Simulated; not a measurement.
A relaxation computed with an electronic-structure code, from input to last step.

```yaml
crystal:
  lattice:
    - [3.4638815712, 0.0, 0.0808407773]
    - [0.0, 4.6239246185, 0.0]
    - [-2.7966050101, 0.0, 4.6492151399]
  atoms:
    - { symbol: Cu, position: [0.0, 0.0, 0.0], spin: 0.85 }
    - { symbol: Cu, position: [0.0, 0.5, 0.5], spin: 0.85 }
    - { symbol: F, position: [0.2504173819, 0.3031294711, 0.2895325661], spin: 0.11 }
    - { symbol: F, position: [0.7495826181, 0.8031294711, 0.2104674339], spin: 0.11 }
    - { symbol: F, position: [0.7495826181, 0.6968705289, 0.7104674339], spin: 0.11 }
    - { symbol: F, position: [0.2504173819, 0.1968705289, 0.7895325661], spin: 0.11 }
basis:
  ecutwfc: 420
kpoints:
  mp_grid: { grid: [10, 6, 6] }
hamiltonian:
  xc: pbe
  dispersion: d3bj
  hubbard: { sites: [{ species: Cu, l: d, u_eff: 4.0 }] }
scf:
  occupations: { method: gaussian, width: 0.02 }
output:
  forces: true
  stress: true
  eigenvalues: true
  populations: true
  write_density: true
  write_potential: true
  elf: true
  volumetric_format: npy
magnetization:
  spin_polarized: true
relax:
  adjacent_minimum: "off"
  f_tol: 0.01
  max_steps: 30
  cell: { stress_tol: 0.1, fix: [volume] }
```

```bash
dft run input.yaml --threads 2 --pin off --max-ram 5120MiB --backend cpu --events-out ev --progress --plain --runs-dir out
```

Method: DFT PBE+U+D3(BJ), scalar-relativistic, plane waves, PAW.

The volume is held at 1.06 times that of the relaxed cell.

Of 6 frames 5 are shown, positions in Å and forces in eV/Å; the SCF threshold varies from step to step. Steps run on the plane waves of an earlier cell, with a Pulay correction in the pressure. The basis is chosen afresh for the last frame, the zero of the energies, and at times for earlier ones too; energy and pressure step there, also at an unchanged geometry.

```xyz
6
Lattice="3.4639 0.0000 0.0808 0.0000 4.6239 0.0000 -2.7966 0.0000 4.6492" Properties=species:S:1:pos:R:3:forces:R:3 pbc="T T T" step=1 free_energy_over_end_meV_per_atom=1.41 pressure_GPa=-4.51
Cu    0.0000    0.0000    0.0000    0.0000    0.0000    0.0000
Cu   -1.3983    2.3120    2.3246    0.0000    0.0000    0.0000
F     0.0577    1.4016    1.3663   -0.1044   -0.0284   -0.0178
F     2.0079    3.7136    1.0391    0.1044   -0.0284    0.0178
F     0.6096    3.2223    3.3637    0.1044    0.0284    0.0178
F    -1.3406    0.9103    3.6910   -0.1044    0.0284   -0.0178
6
Lattice="3.4639 0.0000 0.0869 0.0000 4.6238 0.0000 -2.7883 0.0000 4.6446" Properties=species:S:1:pos:R:3:forces:R:3 pbc="T T T" step=2 free_energy_over_end_meV_per_atom=0.87 pressure_GPa=-4.24
Cu    0.0000    0.0000    0.0000    0.0000    0.0000    0.0000
Cu   -1.3942    2.3119    2.3223    0.0000    0.0000    0.0000
F     0.0554    1.3985    1.3654   -0.0809   -0.0171   -0.0092
F     2.0144    3.7104    1.0438    0.0809   -0.0171    0.0092
F     0.6202    3.2253    3.3661    0.0809    0.0171    0.0092
F    -1.3388    0.9134    3.6877   -0.0809    0.0171   -0.0092
6
Lattice="3.4786 0.0000 0.1063 0.0000 4.6127 0.0000 -2.7737 0.0000 4.6211" Properties=species:S:1:pos:R:3:forces:R:3 pbc="T T T" step=3 free_energy_over_end_meV_per_atom=0.06 pressure_GPa=-3.28
Cu    0.0000    0.0000    0.0000    0.0000    0.0000    0.0000
Cu   -1.3869    2.3064    2.3106    0.0000    0.0000    0.0000
F     0.0458    1.3892    1.3633    0.0047   -0.0009    0.0009
F     2.0460    3.6955    1.0535   -0.0047   -0.0009   -0.0009
F     0.6591    3.2235    3.3641   -0.0047    0.0009   -0.0009
F    -1.3411    0.9172    3.6739    0.0047    0.0009    0.0009
6
Lattice="3.4786 0.0000 0.1063 0.0000 4.6127 0.0000 -2.7737 0.0000 4.6211" Properties=species:S:1:pos:R:3:forces:R:3 pbc="T T T" step=4 free_energy_over_end_meV_per_atom=0.02 pressure_GPa=-3.27
Cu    0.0000    0.0000    0.0000    0.0000    0.0000    0.0000
Cu   -1.3869    2.3064    2.3106    0.0000    0.0000    0.0000
F     0.0458    1.3892    1.3633    0.0042   -0.0011    0.0012
F     2.0460    3.6955    1.0535   -0.0042   -0.0011   -0.0012
F     0.6591    3.2235    3.3641   -0.0042    0.0011   -0.0012
F    -1.3411    0.9172    3.6739    0.0042    0.0011    0.0012
6
Lattice="3.4822 0.0000 0.1094 0.0000 4.6079 0.0000 -2.7723 0.0000 4.6189" Properties=species:S:1:pos:R:3:forces:R:3 pbc="T T T" step=6 free_energy_over_end_meV_per_atom=0.00 pressure_GPa=-3.23
Cu    0.0000    0.0000    0.0000    0.0000    0.0000    0.0000
Cu   -1.3862    2.3040    2.3094    0.0000    0.0000    0.0000
F     0.0477    1.3876    1.3639    0.0032   -0.0003    0.0009
F     2.0483    3.6916    1.0549   -0.0032   -0.0003   -0.0009
F     0.6621    3.2203    3.3644   -0.0032    0.0003   -0.0009
F    -1.3384    0.9163    3.6734    0.0032    0.0003    0.0009
```

Time: 3 min on 2 threads of Arm Neoverse V1, on a shared host, peak memory 0.96 GiB.

The state reached may not be the lowest one.